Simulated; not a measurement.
A crystal relaxed with r2SCAN in a PAW code has space group Cmcm (No. 63) and a = 10.112 Å, b = 13.438 Å, c = 6.320 Å.

```tsv
atom	site	x	y	z
Cs	4c	0.5000	0.1636	0.2500
Cu	8e	0.8715	0.0000	0.0000
Xx	4c	0.5000	0.6256	0.2500
Xx	8g	0.7242	0.8881	0.2500
```

With r2SCAN the gap is 2.36 eV and direct, at Γ. With PBE the gap is 1.88 eV and direct, at Γ. Meshes: r2SCAN 4×4×4, PBE 4×4×4.

Q: Which element is Xx?
A. Cl
B. Br
C. I
D. F

A: C. Xx is I: CsCu2I3 (started from an entry of an open crystallographic database). Cs is surrounded by 10 I at 3.95–4.34 Å; Cu is surrounded by 1 Cu at 2.60 Å and 4 I at 2.64–2.65 Å; I is surrounded by 4 Cu at 2.65 Å and 2 Cs at 4.24 Å; I is surrounded by 2 Cu at 2.64 Å and 4 Cs at 3.95–4.34 Å.

(Simulation; spin polarisation is off.)

No spin-orbit coupling is included; it can move band edges with weight on the heavy atoms by tenths of an eV.

Time and hardware: 5 timed runs behind this (inputs of 12 atoms) needed 13 to 99 s of wall time each (median 27 s), on 4 threads of Intel Xeon 6975P-C (Granite Rapids). The hosts were shared, and the program was a development build.
